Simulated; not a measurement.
# ScRu3C (Pm-3m): equation of state

How stiff is ScRu3C in PBE, and what volume does it want? The cell is scaled to several volumes.

Program: an electronic-structure code. These are calculated values, not measurements. Logs are shortened: lines on timing, memory, paths and dates and some standing lists are left out, and cuts for length are marked.

## 1. The crystal as given

Symmetry: Pm-3m, No. 221, cubic system. The conventional cell has a = 4.061 Å, b = 4.061 Å, c = 4.061 Å, α = 90.00°, β = 90.00°, γ = 90.00°. Ru (site symmetry 4/mmm) is surrounded by 2 C at 2.03 Å. Around Sc (site symmetry m-3m) lie 12 Ru at 2.87 Å. Around C (site symmetry m-3m) lie 6 Ru at 2.03 Å.

The cell comes from a database or a generator and needn't be the stable form of this composition.

## 2. Single point, PBE, 12.59 Å³/atom (volume scaled by 0.94)

input.yaml

```yaml
crystal:
  lattice:
    - [3.9783995482, 0.0, 0.0]
    - [0.0, 3.9783995482, 0.0]
    - [0.0, 0.0, 3.9783995482]
  atoms:
    - { symbol: Ru, position: [0.5, 0.5, 0.0] }
    - { symbol: Ru, position: [0.5, 0.0, 0.5] }
    - { symbol: Ru, position: [0.0, 0.5, 0.5] }
    - { symbol: Sc, position: [0.0, 0.0, 0.0] }
    - { symbol: C, position: [0.5, 0.5, 0.5] }
hamiltonian:
  xc: pbe
  pseudopotentials: { kind: paw }
kpoints:
  mp_grid: { grid: [7, 7, 7] }
scf:
  occupations: { method: fermi_dirac, width: 0.05 }
output:
  forces: true
  stress: true
  eigenvalues: true
```

Potentials or basis: built-in PAW.

Launch:

```sh
$ dft run input.yaml --threads 2 --pin off --max-ram 5120MiB --backend cpu --events-out ev --progress --plain --runs-dir out
```

The log of the run:

```text
Warning: RAYON_NUM_THREADS=2 ignored (pool sized by the plan → 2); use --threads N
Engine: dft, x86_64-unknown-linux-gnu
Pseudopotentials: kind: paw
Pseudopotential: Ru, paw, valence charge 16, recommended cutoff 420 eV (normal), Ru.paw
Pseudopotential: Sc, paw, valence charge 11, recommended cutoff 420 eV (normal), Sc.paw
Pseudopotential: C, paw, valence charge 4, recommended cutoff 420 eV (normal), C.paw
Functional definition: PBE
  parameter kappa = 0.804
  parameter beta = 0.06672455060314922
  exchange = pbe_x(kappa = kappa, mu = beta*pi^2/3)
  correlation = pbe_c(beta = beta)
Crystal: 5 atoms, lattice volume = 62.969 Å³
Basis set: ecut = 420 eV, 1237 PW (Γ), exchange–correlation on 54×54×54 points (8 copies of the dense FFT grid, shifted against one another)
Bands: 38, of which v1, the nominal top of the filled ones, is band 32 counted from 1 (31 counted from 0)
Symmetry: 48 space group operations
Space group: Pm-3m (ITA 221), of the structure as read, at distance tolerance 4.0e-5 Å
k-points: 20 of 343
Non-local potential: Ru, projectors of the file, l = 0: 3, l = 1: 2, l = 2: 2, l = 3: 1
Non-local potential: Sc, projectors of the file, l = 0: 3, l = 1: 2, l = 2: 3, l = 3: 1
Non-local potential: C, projectors of the file, l = 0: 2, l = 1: 2, l = 2: 1
PAW form: soft (Blöchl's): semilocal exchange-correlation on the pseudo side does not see the compensation charge
PAW one-centre angular grid: Ru, 590 points (default); XC on 64 Gauss nodes
PAW one-centre angular grid: Sc, 590 points (default); XC on 64 Gauss nodes
PAW one-centre angular grid: C, 110 points (default); XC on 64 Gauss nodes
Initial density: superposition of atomic densities (neutral atoms: chi_scale 0, normalization atom), corrected by the library's trained network
Initial wavefunctions: pseudopotential atomic-orbital guess
Functional: x = pbe(κ = 0.804, μ = 0.2195149727645171), c = pbe(β = 0.06672455060314922)
SCF iter   1: F=—  HF=-20023.909055 eV  |F-HF|=—  |Δ(HF+E_count)|=         —  Δρ=7.73e-3  dr2=2.12e-2  ethr=1.77e-3  ⟨swp⟩=5.0  Hψ=2459  notcnv=0
preconditioner: auto → Kerker (q_TF=auto, 2.729 Å⁻¹)  [metal: Δε(μ)=0.030 eV  Ē_g=9.780 eV  σ=0.050 eV  W_gap=0.15  n_scr=18 (ndim 8)  ℏωp=28.5 eV  f_vac=0.000  D(μ)=1.58/eV (n_scr^D=6)]
SCF iter   2: F=—  HF=-20023.908694 eV  |F-HF|=—  |Δ(HF+E_count)|=   3.61e-4  Δρ=4.20e-3  dr2=6.36e-3  ethr=3.36e-5  ⟨swp⟩=1.8  Hψ=1046  notcnv=0  defer=10
SCF iter   3: F=—  HF=-20023.908078 eV  |F-HF|=—  |Δ(HF+E_count)|=   6.16e-4  Δρ=5.62e-4  dr2=1.75e-4  ethr=1.01e-5  ⟨swp⟩=2.0  Hψ=1199  notcnv=0  defer=12
SCF iter   4: F=—  HF=-20023.908059 eV  |F-HF|=—  |Δ(HF+E_count)|=   1.97e-5  Δρ=1.25e-4  dr2=8.45e-6  ethr=2.77e-7  ⟨swp⟩=2.0  Hψ=1228  notcnv=0  defer=12
SCF iter   5: F=—  HF=-20023.907866 eV  |F-HF|=—  |Δ(HF+E_count)|=   1.93e-4  Δρ=3.08e-5  dr2=6.88e-7  ethr=1.34e-8  ⟨swp⟩=2.1  Hψ=1052  notcnv=0  defer=12
SCF iter   6: F=-20023.907866 eV  HF=-20023.907866 eV  |F-HF|=1.51e-8  |Δ(HF+E_count)|=   2.78e-8  Δρ=9.11e-6  dr2=3.44e-8  ethr=1.59e-10  ⟨swp⟩=8.3  Hψ=3129  notcnv=0
SCF 1 converged in 6 iterations: F = -20023.907866 eV  dr2 = 3.44e-8
SCF converged after 6 iterations
Free energy (F): -20023.907866 eV
Harris-Foulkes:  -20023.907866 eV  (|F-HF|=1.51e-8)
Internal energy: -20023.891938 eV  (E = F + TS)
E sigma→0 (E₀):  -20023.899902 eV
Entropy (-TS):   -0.015928 eV (-3.186 meV/atom)
Fermi energy:    19.870905 eV
--- Per-component energies (eV) ---
  E_band       = -317.351547
  E_kinetic    = 1909.475074
  E_local      = -5001.209036  (includes V_loc(G=0)·N_el)
  E_nonlocal   = 1141.597696
  E_hartree    = 1668.265158
  E_xc         = -729.906465
  E_vxc        = -914.336851  (∫ρ·V_xc dr)
  E_paw        = -11438.294745  (= ΣΔE_a)
  E_vpaw       = -789.401986  (= ΣTr[D̂ρ^β])
  E_aug_tail   = -0.000483  (compensation charges beyond the density's cutoff)
  E_ewald      = -7573.819136
  E_smearing   = -0.015928  (= −TS)
  E_closure    = 0.000000  (closes the sum)
  Σ components = -20023.907866   (vs F -20023.907866, Δ=0.00e0)
--- Forces (eV/Å), atoms counted from 1 ---
  atom   1  Ru     0.00000000    -0.00000000     0.00000000
  atom   2  Ru     0.00000000    -0.00000000    -0.00000000
  atom   3  Ru     0.00000000     0.00000000    -0.00000000
  atom   4  Sc     0.00000000    -0.00000000    -0.00000000
  atom   5  C      0.00000000     0.00000000     0.00000000
  max |Σ_I F_I| component: 2.25e-28 eV/Å
--- Stress (GPa, compression-positive) ---
       19.969867       0.000000       0.000000
       -0.000000      19.969867       0.000000
        0.000000       0.000000      19.969867
  P = ⅓ Tr σ = 19.9699 GPa (199.699 kbar)
--- Band table (eV; the first three rows and the last of 20) ---
  k-point 0: bands = ["-52.6004", "-52.4930", "-52.4930", "-28.5028", "-23.0775", "-23.0775", "-23.0775", "-22.3580", "-22.3580", "-22.3580", "-22.3452", "-22.3452", "-22.3452", "-7.1723", "-7.1723", "-7.1723", "5.7051", "13.9291", "15.0765", "15.0765", "15.0765", "15.3885", "15.3885", "17.4774", "17.4774", "17.4774", "18.5641", "18.5641", "18.5641", "19.3949", "19.3949", "21.4629", "21.5499", "21.5499", "21.5499", "23.9132", "23.9132", "24.9444"]
  k-point 1: bands = ["-52.5957", "-52.4977", "-52.4930", "-28.5034", "-23.0696", "-23.0696", "-23.0633", "-22.3632", "-22.3632", "-22.3608", "-22.3594", "-22.3482", "-22.3482", "-7.1830", "-7.1745", "-7.1745", "5.8775", "14.1461", "15.1139", "15.1139", "15.1597", "15.4963", "15.5913", "16.2792", "17.3330", "17.3330", "18.4128", "18.7298", "18.7298", "19.4120", "19.9001", "21.2391", "21.5506", "21.5861", "21.5861", "23.8022", "23.9036", "24.1437"]
  k-point 2: bands = ["-52.5830", "-52.5105", "-52.4929", "-28.5049", "-23.0512", "-23.0512", "-23.0288", "-22.3982", "-22.3808", "-22.3808", "-22.3623", "-22.3499", "-22.3499", "-7.2068", "-7.1794", "-7.1794", "6.3185", "14.4019", "14.8809", "15.2050", "15.2050", "15.3761", "15.7828", "16.1396", "17.0770", "17.0770", "18.0480", "19.0463", "19.0463", "19.4313", "19.6579", "20.6318", "21.5519", "21.6897", "21.6897", "23.1119", "23.1119", "23.5651"]
  k-point 19: bands = ["-52.5321", "-52.5268", "-52.5268", "-28.5001", "-23.4455", "-22.7570", "-22.7570", "-22.5961", "-22.5947", "-22.5947", "-22.2119", "-22.2119", "-22.2091", "-7.1970", "-7.1930", "-7.1930", "9.2471", "11.9218", "11.9218", "12.1549", "15.5691", "16.9558", "17.0352", "17.0352", "17.5852", "17.5852", "17.7665", "19.2512", "19.2512", "20.0780", "20.0780", "20.6128", "21.2775", "22.0629", "22.0629", "22.7868", "22.9572", "22.9572"]
```

It took 1.6 s on 2 threads of Intel Xeon Platinum 8259CL at 2.50GHz (Skylake/Cascade Lake), shared host; peak memory 0.44 GiB.

What came out:

* Free energy: -20023.9079 eV
* Pressure: 20.0 GPa
* Band gap on the k mesh: none (metal or under the smearing width)

## 3. Single point, PBE, 12.86 Å³/atom (volume scaled by 0.96)

input.yaml: that of step 2 with these lines changed.

```diff
@@ -2,5 +2,5 @@
   lattice:
-    - [3.9783995482, 0.0, 0.0]
-    - [0.0, 3.9783995482, 0.0]
-    - [0.0, 0.0, 3.9783995482]
+    - [4.0064173695, 0.0, 0.0]
+    - [0.0, 4.0064173695, 0.0]
+    - [0.0, 0.0, 4.0064173695]
   atoms:
```

Potentials or basis: built-in PAW.

Launch:

```sh
$ dft run input.yaml --threads 2 --pin off --max-ram 5120MiB --backend cpu --events-out ev --progress --plain --runs-dir out
```

Run time: 1.6 s. Hardware: 2 threads of Intel Xeon Platinum 8259CL at 2.50GHz (Skylake/Cascade Lake), shared host; peak memory 0.44 GiB.

The run converged. Its results:

```
Free energy            : -20024.0472 eV
Pressure               : 13.5 GPa
Band gap on the k mesh : none (metal or under the smearing width)
```

## 4. Single point, PBE, 13.13 Å³/atom (volume scaled by 0.98)

input.yaml: that of step 3 with these lines changed.

```diff
@@ -2,5 +2,5 @@
   lattice:
-    - [4.0064173695, 0.0, 0.0]
-    - [0.0, 4.0064173695, 0.0]
-    - [0.0, 0.0, 4.0064173695]
+    - [4.0340487073, 0.0, 0.0]
+    - [0.0, 4.0340487073, 0.0]
+    - [0.0, 0.0, 4.0340487073]
   atoms:
```

Launch:

```sh
$ dft run input.yaml --threads 2 --pin off --max-ram 5120MiB --backend cpu --events-out ev --progress --plain --runs-dir out
```

It took 2 s on 2 threads of Intel Xeon Platinum 8259CL at 2.50GHz (Skylake/Cascade Lake), shared host; peak memory 0.44 GiB.

Results (log left out):

| Item | Value |
| --- | --- |
| Free energy | -20024.1349 eV |
| Pressure | 7.6 GPa |
| Band gap on the k mesh | none (metal or under the smearing width) |

## 5. Single point, PBE, 13.40 Å³/atom

input.yaml: that of step 4 with these lines changed.

```diff
@@ -2,5 +2,5 @@
   lattice:
-    - [4.0340487073, 0.0, 0.0]
-    - [0.0, 4.0340487073, 0.0]
-    - [0.0, 0.0, 4.0340487073]
+    - [4.06130662, 0.0, 0.0]
+    - [0.0, 4.06130662, 0.0]
+    - [0.0, 0.0, 4.06130662]
   atoms:
```

Launch:

```sh
$ dft run input.yaml --threads 2 --pin off --max-ram 5120MiB --backend cpu --events-out ev --progress --plain --runs-dir out
```

Wall time 1.8 s (2 threads of Intel Xeon Platinum 8259CL at 2.50GHz (Skylake/Cascade Lake), shared host); peak memory 0.44 GiB.

The run converged. Its results:

- Free energy: -20024.1764 eV
- Pressure: 2.4 GPa
- Band gap on the k mesh: none (metal or under the smearing width)

## 6. Single point, PBE, 13.67 Å³/atom (volume scaled by 1.02)

input.yaml: that of step 5 with these lines changed.

```diff
@@ -2,5 +2,5 @@
   lattice:
-    - [4.06130662, 0.0, 0.0]
-    - [0.0, 4.06130662, 0.0]
-    - [0.0, 0.0, 4.06130662]
+    - [4.0882034742, 0.0, 0.0]
+    - [0.0, 4.0882034742, 0.0]
+    - [0.0, 0.0, 4.0882034742]
   atoms:
```

Potentials or basis: built-in PAW.

Launch:

```sh
$ dft run input.yaml --threads 2 --pin off --max-ram 5120MiB --backend cpu --events-out ev --progress --plain --runs-dir out
```

Run time: 1.8 s. Hardware: 2 threads of Intel Xeon Platinum 8259CL at 2.50GHz (Skylake/Cascade Lake), shared host; peak memory 0.45 GiB.

The run converged. Its results:

* Free energy: -20024.1765 eV
* Pressure: -2.3 GPa
* Band gap on the k mesh: none (metal or under the smearing width)

## 7. Single point, PBE, 13.93 Å³/atom (volume scaled by 1.04)

input.yaml: that of step 6 with these lines changed.

```diff
@@ -2,5 +2,5 @@
   lattice:
-    - [4.0882034742, 0.0, 0.0]
-    - [0.0, 4.0882034742, 0.0]
-    - [0.0, 0.0, 4.0882034742]
+    - [4.1147509939, 0.0, 0.0]
+    - [0.0, 4.1147509939, 0.0]
+    - [0.0, 0.0, 4.1147509939]
   atoms:
```

Potentials or basis: built-in PAW.

Launch:

```sh
$ dft run input.yaml --threads 2 --pin off --max-ram 5120MiB --backend cpu --events-out ev --progress --plain --runs-dir out
```

The log of the run:

```text
Warning: RAYON_NUM_THREADS=2 ignored (pool sized by the plan → 2); use --threads N
[... 10 set-up lines as earlier in the session ...]
Crystal: 5 atoms, lattice volume = 69.668 Å³
Basis set: ecut = 420 eV, 1357 PW (Γ), exchange–correlation on 60×60×60 points (8 copies of the dense FFT grid, shifted against one another)
Bands: 38, of which v1, the nominal top of the filled ones, is band 32 counted from 1 (31 counted from 0)
[... 1 set-up line as earlier in the session ...]
[... 37 lines left out ...]
  E_vpaw       = -787.590489  (= ΣTr[D̂ρ^β])
  E_aug_tail   = -0.000581  (compensation charges beyond the density's cutoff)
  E_ewald      = -7322.843757
  E_smearing   = -0.022429  (= −TS)
  E_closure    = 0.000000  (closes the sum)
  Σ components = -20024.139392   (vs F -20024.139392, Δ=0.00e0)
--- Forces (eV/Å), atoms counted from 1 ---
  atom   1  Ru     0.00000000    -0.00000000     0.00000000
  atom   2  Ru     0.00000000    -0.00000000     0.00000000
  atom   3  Ru     0.00000000    -0.00000000     0.00000000
  atom   4  Sc    -0.00000000     0.00000000     0.00000000
  atom   5  C      0.00000000     0.00000000    -0.00000000
  max |Σ_I F_I| component: 1.51e-28 eV/Å
--- Stress (GPa, compression-positive) ---
       -6.499048       0.000000       0.000000
        0.000000      -6.499048       0.000000
        0.000000       0.000000      -6.499048
  P = ⅓ Tr σ = -6.4990 GPa (-64.990 kbar)
--- Band table (eV; the first three rows and the last of 20) ---
  k-point 0: bands = ["-54.7767", "-54.7089", "-54.7089", "-31.1705", "-25.1495", "-25.1495", "-25.1495", "-24.5594", "-24.5594", "-24.5594", "-24.5593", "-24.5593", "-24.5593", "-9.7983", "-9.7983", "-9.7983", "4.2640", "12.0968", "13.4515", "13.4515", "13.4515", "13.6948", "13.6948", "15.3362", "15.3362", "15.3362", "16.4693", "16.4693", "16.4693", "17.1535", "17.1535", "18.9289", "18.9911", "18.9911", "18.9911", "21.1819", "21.1819", "22.0912"]
  k-point 1: bands = ["-54.7737", "-54.7119", "-54.7089", "-31.1707", "-25.1448", "-25.1448", "-25.1411", "-24.5688", "-24.5643", "-24.5643", "-24.5602", "-24.5592", "-24.5592", "-9.8046", "-9.7994", "-9.7994", "4.4105", "12.2866", "13.4547", "13.4547", "13.5256", "13.7667", "13.8745", "14.3004", "15.2386", "15.2386", "16.3431", "16.6061", "16.6061", "17.1678", "17.5692", "18.7440", "18.9916", "19.0399", "19.0399", "21.0912", "21.1900", "21.4403"]
  k-point 2: bands = ["-54.7657", "-54.7200", "-54.7089", "-31.1712", "-25.1339", "-25.1339", "-25.1211", "-24.5912", "-24.5758", "-24.5758", "-24.5620", "-24.5589", "-24.5589", "-9.8188", "-9.8019", "-9.8019", "4.7810", "12.5160", "13.0401", "13.4600", "13.4600", "13.7177", "14.0043", "14.3603", "15.0749", "15.0749", "16.0361", "16.8730", "16.8730", "17.1837", "17.3438", "18.2379", "18.9927", "19.1675", "19.1675", "20.5584", "20.5584", "20.8934"]
  k-point 19: bands = ["-54.7336", "-54.7303", "-54.7303", "-31.1687", "-25.4137", "-24.9396", "-24.9396", "-24.7233", "-24.7221", "-24.7221", "-24.4567", "-24.4567", "-24.4547", "-9.8142", "-9.8121", "-9.8121", "7.2104", "10.4556", "10.4556", "10.6030", "13.7495", "15.0257", "15.1106", "15.1106", "15.6256", "15.6256", "15.7813", "17.0554", "17.0554", "17.7368", "17.7368", "18.1843", "18.7689", "19.4855", "19.4855", "20.1696", "20.2968", "20.2968"]
```

Run time: 1.9 s. Hardware: 2 threads of Intel Xeon Platinum 8259CL at 2.50GHz (Skylake/Cascade Lake), shared host; peak memory 0.45 GiB.

Results:

| Item | Value |
| --- | --- |
| Free energy | -20024.1394 eV |
| Pressure | -6.5 GPa |
| Band gap on the k mesh | none (metal or under the smearing width) |

## 8. Single point, PBE, 14.20 Å³/atom (volume scaled by 1.06)

input.yaml: that of step 7 with these lines changed.

```diff
@@ -2,5 +2,5 @@
   lattice:
-    - [4.1147509939, 0.0, 0.0]
-    - [0.0, 4.1147509939, 0.0]
-    - [0.0, 0.0, 4.1147509939]
+    - [4.1409603055, 0.0, 0.0]
+    - [0.0, 4.1409603055, 0.0]
+    - [0.0, 0.0, 4.1409603055]
   atoms:
```

Launch:

```sh
$ dft run input.yaml --threads 2 --pin off --max-ram 5120MiB --backend cpu --events-out ev --progress --plain --runs-dir out
```

It took 1.8 s on 2 threads of Intel Xeon Platinum 8259CL at 2.50GHz (Skylake/Cascade Lake), shared host; peak memory 0.45 GiB.

Results (log left out):

- Free energy: -20024.0690 eV
- Pressure: -10.3 GPa
- Band gap on the k mesh: none (metal or under the smearing width)

## 9. Equation of state, PBE

Potentials or basis: built-in PAW.

No new run: the results of the series are fitted here.

What came out:

| Quantity | Value |
| --- | --- |
| Equilibrium volume | 13.53 Å³/atom |
| Bulk modulus | 237 GPa |
| Pressure derivative of the bulk modulus | 4.5 |

Energy against volume, from the lowest point:
| volume (Å³/atom) | energy (meV/atom) |
| --- | --- |
| 12.594 | 53.73 |
| 12.862 | 25.87 |
| 13.130 | 8.31 |
| 13.398 | 0.03 |
| 13.666 | 0.00 |
| 13.934 | 7.42 |
| 14.201 | 21.49 |
